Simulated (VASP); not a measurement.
# YB12 (Fm-3m) in VASP: a series of runs

One crystal, YB12, is run at these levels: PBE; tasks: electric field gradients.

All numbers are computed with VASP 6.6.1; they aren't measurements. Logs are shortened: lines on timing, memory, paths and dates and some standing lists are left out, and cuts for length are marked.

### 1 Starting point

Symmetry: Fm-3m, No. 225, cubic system. Conventional cell: a = 7.492 Å, b = 7.492 Å, c = 7.492 Å, α = 90.00°, β = 90.00°, γ = 90.00°. Around Y (site symmetry m-3m) lie 24 B at 2.78 Å. Around B (site symmetry mm2) lie 5 B at 1.72 to 1.79 Å.

The cell comes from a database or a generator and needn't be the stable form of this composition.

### 2 Electric field gradients, PBE

Contents of INCAR:

```
ALGO = Normal ; EDIFF = 1E-8
ENCUT = 520 ; GGA = PE
ISIF = 2 ; ISMEAR = -1
LASPH = True ; LCHARG = False
LEFG = True ; LREAL = False
LWAVE = False ; NBANDS = 36
NELM = 100 ; PREC = Accurate
SIGMA = 0.05
```

Contents of KPOINTS:

```
k-points
0
Gamma
  7 7 7
```

Contents of POSCAR:

```
YB12
1.0
    0.0000000000      3.7457503561      3.7457503561
    3.7457503561      0.0000000000      3.7457503561
    3.7457503561      3.7457503561      0.0000000000
Y B
1 12
Direct
    0.0000000000      0.0000000000      0.0000000000
    0.5000000000      0.1621283900      0.5000000000
    0.5000000000      0.8378716100      0.5000000000
    0.8378716100      0.5000000000      0.5000000000
    0.5000000000      0.8378716100      0.1621283900
    0.1621283900      0.5000000000      0.8378716100
    0.8378716100      0.5000000000      0.1621283900
    0.5000000000      0.5000000000      0.8378716100
    0.1621283900      0.8378716100      0.5000000000
    0.5000000000      0.1621283900      0.8378716100
    0.5000000000      0.5000000000      0.1621283900
    0.8378716100      0.1621283900      0.5000000000
    0.1621283900      0.5000000000      0.5000000000
```

Potentials or basis: VASP PAW PBE potentials, release 64 (Y_sv, B).

Run with:

```bash
$ cat potpaw_PBE.64/Y_sv/POTCAR potpaw_PBE.64/B/POTCAR > POTCAR
$ mpirun -np 1 vasp_std > vasp.out
```

OUTCAR:

```text
EDIFF = 1E-8
   ENCUT = 520
   GGA = PE
   ISIF = 2
   ISMEAR = -1
   LASPH = True
   LREAL = False
   NELM = 100
   PREC = Accurate

 ion  position               nearest neighbor table
   1  0.000  0.000  0.000-   5 2.78   6 2.78   7 2.78   9 2.78  10 2.78  12 2.78   2 2.78   3 2.78
                             4 2.78   9 2.78  12 2.78  13 2.78   4 2.78   6 2.78   7 2.78   8 2.78
   2  0.500  0.162  0.500-   3 1.72  10 1.79  11 1.79  12 1.79  13 1.79   1 2.78   1 2.78
   3  0.500  0.838  0.500-   2 1.72   4 1.79   5 1.79   8 1.79   9 1.79   1 2.78   1 2.78
   4  0.838  0.500  0.500-  13 1.72   7 1.79   8 1.79  12 1.79   3 1.79   1 2.78   1 2.78
   5  0.500  0.838  0.162-  10 1.72   7 1.79   9 1.79   3 1.79  11 1.79   1 2.78   1 2.78
   6  0.162  0.500  0.838-   7 1.72   8 1.79   9 1.79  10 1.79  13 1.79   1 2.78   1 2.78
   7  0.838  0.500  0.162-   6 1.72   5 1.79   4 1.79  11 1.79  12 1.79   1 2.78   1 2.78
   8  0.500  0.500  0.838-  11 1.72   4 1.79   6 1.79  10 1.79   3 1.79   1 2.78   1 2.78
   9  0.162  0.838  0.500-  12 1.72   5 1.79   6 1.79   3 1.79  13 1.79   1 2.78   1 2.78
  10  0.500  0.162  0.838-   5 1.72   2 1.79   6 1.79   8 1.79  12 1.79   1 2.78   1 2.78
  11  0.500  0.500  0.162-   8 1.72   5 1.79   7 1.79   2 1.79  13 1.79   1 2.78   1 2.78
  12  0.838  0.162  0.500-   9 1.72   4 1.79   7 1.79   2 1.79  10 1.79   1 2.78   1 2.78
  13  0.162  0.500  0.500-   4 1.72   2 1.79   6 1.79   9 1.79  11 1.79   1 2.78   1 2.78

  LATTYP: Found a face centered cubic cell.
 ALAT       =     7.4915007122

  Lattice vectors:

 A1 = (   0.0000000000,   3.7457503561,   3.7457503561)
 A2 = (   3.7457503561,   0.0000000000,   3.7457503561)
 A3 = (   3.7457503561,   3.7457503561,   0.0000000000)

Analysis of symmetry for initial positions (statically):
=====================================================================
 Subroutine PRICEL returns:
 Original cell was already a primitive cell.

 Routine SETGRP: Setting up the symmetry group for a
 face centered cubic supercell.

 Subroutine GETGRP returns: Found 48 space group operations
 (whereof 48 operations were pure point group operations)
 out of a pool of 48 trial point group operations.

The static configuration has the point symmetry O_h .

Analysis of symmetry for dynamics (positions and initial velocities):
=====================================================================
 Subroutine PRICEL returns:
 Original cell was already a primitive cell.

 Routine SETGRP: Setting up the symmetry group for a
 face centered cubic supercell.

 Subroutine GETGRP returns: Found 48 space group operations
[... 957 lines left out ...]
      0.00000      0.00000      0.00000         0.000000      0.000000      0.000000
      2.48017      3.74575      2.48017         0.019043     -0.000000      0.019043
      5.01133      3.74575      5.01133        -0.019043      0.000000     -0.019043
      3.74575      5.01133      5.01133         0.000000     -0.019043     -0.019043
      3.74575      2.48017      5.01133         0.000000      0.019043     -0.019043
      5.01133      3.74575      2.48017        -0.019043      0.000000      0.019043
      2.48017      3.74575      5.01133         0.019043      0.000000     -0.019043
      5.01133      5.01133      3.74575        -0.019043     -0.019043      0.000000
      5.01133      2.48017      3.74575        -0.019043      0.019043      0.000000
      3.74575      5.01133      2.48017         0.000000     -0.019043      0.019043
      2.48017      2.48017      3.74575         0.019043      0.019043      0.000000
      2.48017      5.01133      3.74575         0.019043     -0.019043      0.000000
      3.74575      2.48017      2.48017        -0.000000      0.019043      0.019043
 -----------------------------------------------------------------------------------
    total drift:                                0.000000     -0.000000     -0.000000

  FREE ENERGIE OF THE ION-ELECTRON SYSTEM (eV)
  ---------------------------------------------------
  free  energy   TOTEN  =       -90.0936844426 eV

  energy  without entropy=      -90.0736141494  energy(sigma->0) =      -90.08364930

 Electric field gradients (V/A^2)
---------------------------------------------------------------------
 ion       V_xx      V_yy      V_zz      V_xy      V_xz      V_yz
---------------------------------------------------------------------
   1      -0.000    -0.000     0.000    -0.000    -0.000    -0.000
   2       0.352    -0.703     0.352     0.000   -12.760     0.000
   3       0.352    -0.703     0.352     0.000   -12.760     0.000
   4      -0.703     0.352     0.352     0.000     0.000   -12.760
   5      -0.703     0.352     0.352     0.000     0.000    12.760
   6       0.352    -0.703     0.352     0.000    12.760     0.000
   7       0.352    -0.703     0.352     0.000    12.760     0.000
   8       0.352     0.352    -0.703   -12.760     0.000     0.000
   9       0.352     0.352    -0.703    12.760     0.000     0.000
  10      -0.703     0.352     0.352     0.000     0.000    12.760
  11       0.352     0.352    -0.703   -12.760     0.000     0.000
  12       0.352     0.352    -0.703    12.760     0.000     0.000
  13      -0.703     0.352     0.352     0.000     0.000   -12.760
---------------------------------------------------------------------

 Electric field gradients after diagonalization (V/A^2)
 (convention: |V_zz| > |V_xx| > |V_yy|)
----------------------------------------------------------------------
 ion       V_xx      V_yy      V_zz     asymmetry (V_yy - V_xx)/ V_zz
----------------------------------------------------------------------
   1       0.000     0.000    -0.000       0.000
   2     -12.408    -0.703    13.112       0.893
   3     -12.408    -0.703    13.112       0.893
   4     -12.408    -0.703    13.112       0.893
   5     -12.409    -0.703    13.112       0.893
   6     -12.409    -0.703    13.112       0.893
   7     -12.409    -0.703    13.112       0.893
   8     -12.408    -0.703    13.112       0.893
   9     -12.409    -0.703    13.112       0.893
  10     -12.409    -0.703    13.112       0.893
  11     -12.408    -0.703    13.112       0.893
  12     -12.409    -0.703    13.112       0.893
  13     -12.408    -0.703    13.112       0.893
----------------------------------------------------------------------

           NMR quadrupolar parameters

 Cq : quadrupolar parameter    Cq=e*Q*V_zz/h
 eta: asymmetry parameters     (V_yy - V_xx)/ V_zz
 Q  : nuclear electric quadrupole moment in mb (millibarn)
----------------------------------------------------------------------
 ion       Cq(MHz)       eta       Q (mb)
----------------------------------------------------------------------
   1      -0.000       0.000       1.000
   2       0.032       0.893       1.000
   3       0.032       0.893       1.000
   4       0.032       0.893       1.000
   5       0.032       0.893       1.000
   6       0.032       0.893       1.000
   7       0.032       0.893       1.000
   8       0.032       0.893       1.000
   9       0.032       0.893       1.000
  10       0.032       0.893       1.000
  11       0.032       0.893       1.000
  12       0.032       0.893       1.000
  13       0.032       0.893       1.000
----------------------------------------------------------------------
```

stdout:

```text
POSCAR found type information on POSCAR Y B
 POSCAR found :  2 types and      13 ions
 scaLAPACK will be used
 LDA part: xc-table for (Slater+PW92), standard interpolation
 POSCAR, INCAR and KPOINTS ok, starting setup
 FFT: planning ... GRIDC
 FFT: planning ... GRID_SOFT
 FFT: planning ... GRID
 WAVECAR not read
 entering main loop
ion   1

ion   2

ion   3

ion   4

ion   5

ion   6

ion   7

ion   8

ion   9

ion  10

ion  11

ion  12

ion  13
```

It took 80 s on 1 thread of Intel Xeon 6975P-C (Granite Rapids), shared host; peak memory 0.27 GiB.

Results:

```
Free energy            : -90.0937 eV
Pressure               : 0.3 GPa
Largest force          : 0.027 eV/Å
Band gap on the k mesh : none (metal or under the smearing width)
```

Forces in eV/Å, atoms in the order of the input:
```
Y    0.000  0.000  0.000
B    0.019  0.000  0.019
B   -0.019  0.000 -0.019
B    0.000 -0.019 -0.019
B    0.000  0.019 -0.019
B   -0.019  0.000  0.019
B    0.019  0.000 -0.019
B   -0.019 -0.019  0.000
B   -0.019  0.019  0.000
B    0.000 -0.019  0.019
B    0.019  0.019  0.000
B    0.019 -0.019  0.000
B    0.000  0.019  0.019
```

Levels at points of the mesh, in eV from the Fermi level:
| k point | band 21 | band 22 | band 23 | band 24 | band 25 | band 26 |
| --- | --- | --- | --- | --- | --- | --- |
| (0.00, 0.00, 0.00) | -1.26 | -0.68 | -0.68 | 2.94 | 2.94 | 2.94 |

Electric field gradients, principal values (V/Å²):
```
atom     Vxx      Vyy     Vzz
 1 Y   0.000    0.000   0.000
 2 B  -0.703  -12.408  13.112
 3 B  -0.703  -12.408  13.112
 4 B  -0.703  -12.408  13.112
 5 B  -0.703  -12.409  13.112
 6 B  -0.703  -12.409  13.112
 7 B  -0.703  -12.409  13.112
 8 B  -0.703  -12.408  13.112
 9 B  -0.703  -12.409  13.112
10 B  -0.703  -12.409  13.112
11 B  -0.703  -12.408  13.112
12 B  -0.703  -12.409  13.112
13 B  -0.703  -12.408  13.112
```

### 3 Electric field gradients, PBE

Contents of INCAR:

```
SYSTEM = YB12
  ALGO = Normal
  EDIFF = 1E-8
  ENCUT = 520
  GGA = PE
  ISIF = 2
  ISMEAR = -1
  LASPH = .True.
  LCHARG = .False.
  LEFG = .True.
  LREAL = .False.
  LWAVE = .False.
  NBANDS = 36
  NELM = 100
  PREC = Accurate
  SIGMA = 0.05
```

Contents of KPOINTS:

```
k-points
0
Gamma
  6 6 6
  0 0 0
```

POSCAR is that of step 2.

Potentials or basis: VASP PAW PBE potentials, release 64 (Y_sv, B).

Run with:

```bash
$ cat potpaw_PBE.64/Y_sv/POTCAR potpaw_PBE.64/B/POTCAR > POTCAR
$ mpirun -np 1 vasp_std > vasp.out
```

OUTCAR:

```text
SYSTEM = YB12
   EDIFF = 1E-8
   ENCUT = 520
   GGA = PE
   ISIF = 2
   ISMEAR = -1
   LASPH = .True.
   LREAL = .False.
   NELM = 100
   PREC = Accurate

 ion  position               nearest neighbor table
   1  0.000  0.000  0.000-   5 2.78   6 2.78   7 2.78   9 2.78  10 2.78  12 2.78   2 2.78   3 2.78
                             4 2.78   9 2.78  12 2.78  13 2.78   4 2.78   6 2.78   7 2.78   8 2.78
   2  0.500  0.162  0.500-   3 1.72  10 1.79  11 1.79  12 1.79  13 1.79   1 2.78   1 2.78
   3  0.500  0.838  0.500-   2 1.72   4 1.79   5 1.79   8 1.79   9 1.79   1 2.78   1 2.78
   4  0.838  0.500  0.500-  13 1.72   7 1.79   8 1.79  12 1.79   3 1.79   1 2.78   1 2.78
   5  0.500  0.838  0.162-  10 1.72   7 1.79   9 1.79   3 1.79  11 1.79   1 2.78   1 2.78
   6  0.162  0.500  0.838-   7 1.72   8 1.79   9 1.79  10 1.79  13 1.79   1 2.78   1 2.78
   7  0.838  0.500  0.162-   6 1.72   5 1.79   4 1.79  11 1.79  12 1.79   1 2.78   1 2.78
   8  0.500  0.500  0.838-  11 1.72   4 1.79   6 1.79  10 1.79   3 1.79   1 2.78   1 2.78
   9  0.162  0.838  0.500-  12 1.72   5 1.79   6 1.79   3 1.79  13 1.79   1 2.78   1 2.78
  10  0.500  0.162  0.838-   5 1.72   2 1.79   6 1.79   8 1.79  12 1.79   1 2.78   1 2.78
  11  0.500  0.500  0.162-   8 1.72   5 1.79   7 1.79   2 1.79  13 1.79   1 2.78   1 2.78
  12  0.838  0.162  0.500-   9 1.72   4 1.79   7 1.79   2 1.79  10 1.79   1 2.78   1 2.78
  13  0.162  0.500  0.500-   4 1.72   2 1.79   6 1.79   9 1.79  11 1.79   1 2.78   1 2.78

  LATTYP: Found a face centered cubic cell.
 ALAT       =     7.4915007122

  Lattice vectors:

 A1 = (   0.0000000000,   3.7457503561,   3.7457503561)
 A2 = (   3.7457503561,   0.0000000000,   3.7457503561)
 A3 = (   3.7457503561,   3.7457503561,   0.0000000000)

Analysis of symmetry for initial positions (statically):
=====================================================================
 Subroutine PRICEL returns:
 Original cell was already a primitive cell.

 Routine SETGRP: Setting up the symmetry group for a
 face centered cubic supercell.

 Subroutine GETGRP returns: Found 48 space group operations
 (whereof 48 operations were pure point group operations)
 out of a pool of 48 trial point group operations.

[... 824 lines left out ...]
      3.74575      2.48017      2.48017        -0.000000      0.019141      0.019141
 -----------------------------------------------------------------------------------
    total drift:                               -0.000000      0.000000     -0.000000

  FREE ENERGIE OF THE ION-ELECTRON SYSTEM (eV)
  ---------------------------------------------------
  free  energy   TOTEN  =       -90.1492005278 eV

  energy  without entropy=      -90.1421355078  energy(sigma->0) =      -90.14566802

 Electric field gradients (V/A^2)
---------------------------------------------------------------------
 ion       V_xx      V_yy      V_zz      V_xy      V_xz      V_yz
---------------------------------------------------------------------
   1      -0.000     0.000     0.000    -0.000    -0.000    -0.000
   2       0.357    -0.715     0.357     0.000   -12.756     0.000
   3       0.357    -0.715     0.357     0.000   -12.756     0.000
   4      -0.715     0.357     0.357     0.000     0.000   -12.756
   5      -0.715     0.357     0.357     0.000     0.000    12.756
   6       0.357    -0.715     0.357     0.000    12.756     0.000
   7       0.357    -0.715     0.357     0.000    12.756     0.000
   8       0.357     0.357    -0.715   -12.756     0.000     0.000
   9       0.357     0.357    -0.715    12.756     0.000     0.000
  10      -0.715     0.357     0.357     0.000     0.000    12.756
  11       0.357     0.357    -0.715   -12.756     0.000     0.000
  12       0.357     0.357    -0.715    12.756     0.000     0.000
  13      -0.715     0.357     0.357     0.000     0.000   -12.756
---------------------------------------------------------------------

 Electric field gradients after diagonalization (V/A^2)
 (convention: |V_zz| > |V_xx| > |V_yy|)
----------------------------------------------------------------------
 ion       V_xx      V_yy      V_zz     asymmetry (V_yy - V_xx)/ V_zz
----------------------------------------------------------------------
   1       0.000     0.000    -0.000       0.000
   2     -12.398    -0.715    13.113       0.891
   3     -12.398    -0.715    13.113       0.891
   4     -12.398    -0.715    13.113       0.891
   5     -12.398    -0.715    13.113       0.891
   6     -12.398    -0.715    13.113       0.891
   7     -12.398    -0.715    13.113       0.891
   8     -12.398    -0.715    13.113       0.891
   9     -12.398    -0.715    13.113       0.891
  10     -12.398    -0.715    13.113       0.891
  11     -12.398    -0.715    13.113       0.891
  12     -12.398    -0.715    13.113       0.891
  13     -12.398    -0.715    13.113       0.891
----------------------------------------------------------------------

           NMR quadrupolar parameters

 Cq : quadrupolar parameter    Cq=e*Q*V_zz/h
 eta: asymmetry parameters     (V_yy - V_xx)/ V_zz
 Q  : nuclear electric quadrupole moment in mb (millibarn)
----------------------------------------------------------------------
 ion       Cq(MHz)       eta       Q (mb)
----------------------------------------------------------------------
   1      -0.000       0.000       1.000
   2       0.032       0.891       1.000
   3       0.032       0.891       1.000
   4       0.032       0.891       1.000
   5       0.032       0.891       1.000
   6       0.032       0.891       1.000
   7       0.032       0.891       1.000
   8       0.032       0.891       1.000
   9       0.032       0.891       1.000
  10       0.032       0.891       1.000
  11       0.032       0.891       1.000
  12       0.032       0.891       1.000
  13       0.032       0.891       1.000
----------------------------------------------------------------------
```

stdout:

```text
POSCAR found type information on POSCAR Y B
 POSCAR found :  2 types and      13 ions
 scaLAPACK will be used
 LDA part: xc-table for (Slater+PW92), standard interpolation
 POSCAR, INCAR and KPOINTS ok, starting setup
 FFT: planning ... GRIDC
 FFT: planning ... GRID_SOFT
 FFT: planning ... GRID
 WAVECAR not read
 entering main loop
ion   1

ion   2

ion   3

ion   4

ion   5

ion   6

ion   7

ion   8

ion   9

ion  10

ion  11

ion  12

ion  13
```

Wall time 84 s (1 thread of Intel Xeon 6975P-C (Granite Rapids), shared host); peak memory 0.27 GiB.

Results:

- Free energy: -90.1492 eV
- Pressure: 0.2 GPa
- Largest force: 0.027 eV/Å
- Band gap on the k mesh: none (metal or under the smearing width)

Forces on the atoms (eV/Å):
```
Y    0.000  0.000  0.000
B    0.019  0.000  0.019
B   -0.019  0.000 -0.019
B    0.000 -0.019 -0.019
B    0.000  0.019 -0.019
B   -0.019  0.000  0.019
B    0.019  0.000 -0.019
B   -0.019 -0.019  0.000
B   -0.019  0.019  0.000
B    0.000 -0.019  0.019
B    0.019  0.019  0.000
B    0.019 -0.019  0.000
B    0.000  0.019  0.019
```

Levels at points of the mesh, in eV from the Fermi level:
| k point | band 19 | band 20 | band 21 | band 22 | band 23 | band 24 | band 25 | band 26 | band 27 | band 28 |
| --- | --- | --- | --- | --- | --- | --- | --- | --- | --- | --- |
| (0.00, 0.00, 0.00) | -1.29 | -1.29 | -1.29 | -0.71 | -0.71 | 2.91 | 2.91 | 2.91 | 5.09 | 5.09 |
| (0.50, 0.00, 0.00) | -3.40 | -2.24 | -2.24 | -1.09 | -1.09 | 1.76 | 1.76 | 2.76 | 2.94 | 2.94 |
| (0.50, 0.50, 0.00) | -3.82 | -1.80 | -1.80 | -1.75 | -1.55 | -1.55 | -1.30 | 3.84 | 4.16 | 4.73 |

Electric field gradients, principal values (V/Å²):
| atom | Vxx | Vyy | Vzz |
| --- | --- | --- | --- |
| 1 Y | 0.000 | 0.000 | 0.000 |
| 2 B | -0.715 | -12.398 | 13.113 |
| 3 B | -0.715 | -12.398 | 13.113 |
| 4 B | -0.715 | -12.398 | 13.113 |
| 5 B | -0.715 | -12.398 | 13.113 |
| 6 B | -0.715 | -12.398 | 13.113 |
| 7 B | -0.715 | -12.398 | 13.113 |
| 8 B | -0.715 | -12.398 | 13.113 |
| 9 B | -0.715 | -12.398 | 13.113 |
| 10 B | -0.715 | -12.398 | 13.113 |
| 11 B | -0.715 | -12.398 | 13.113 |
| 12 B | -0.715 | -12.398 | 13.113 |
| 13 B | -0.715 | -12.398 | 13.113 |
